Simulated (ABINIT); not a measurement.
**HfN in ABINIT: convergence with boxcutmin**

HfN:

```xyz
2
Lattice="0.0000 2.2560 2.2560 2.2560 0.0000 2.2560 2.2560 2.2560 0.0000" Properties=species:S:1:pos:R:3 pbc="T T T"
Hf   -0.0046    0.0271    0.0837
N     2.2932    2.2570    2.2327
```

The cell isn't the ideal one: atoms moved at random, drawn with an rms of 0.05 Å.

| Property | Result |
| --- | --- |
| Program | ABINIT 10.8.3 (patched build) |
| Task | single point |
| Functional | PBEsol |
| Potentials or basis | JTH PAW PBE v2.0 |
| Cutoff | 707 eV |
| k mesh | 8 × 8 × 8 |
| Occupations | methfessel-paxton, width 0.1 eV |
| Spin | no spin polarisation |

These are the settings of the first run; the series varies boxcutmin, with any setting tied to it.

Hardware: 1 thread of Arm Neoverse V1, with other jobs on the host.

```
boxcutmin  energy less the tightest run (meV/atom)  pressure (GPa)  largest force (eV/Å)  SCF cycles  CPU time (s)  peak memory (GiB)
      1.3                                    -0.19           -1.19                 1.391          15            77                0.2
      1.5                                     0.88           -1.18                 1.392          15           100               0.21
      1.7                                     0.31           -1.23                 1.383          16           110               0.21
     1.85                                     0.08           -1.21                 1.386          16           130               0.22
        2                                     0.00           -1.19                 1.385          16           150               0.23
      2.3                                     0.00           -1.19                 1.389          16           160               0.24
      2.7                                     0.00           -1.19                 1.385          16           260               0.28
```

Against the tightest run, the energy stays within 1 meV/atom from 1.3 on; the pressure stays within 0.1 GPa from 1.3 on; the largest force stays within 0.005 eV/Å from 1.7 on. The tightest run that finished is the yardstick and may itself not be fully converged.

Caveat, for the tightest run too: the PAW data sets were made with another functional, which shifts forces and pressure a little. The run has no spin-orbit coupling, so splittings on Hf are missing.
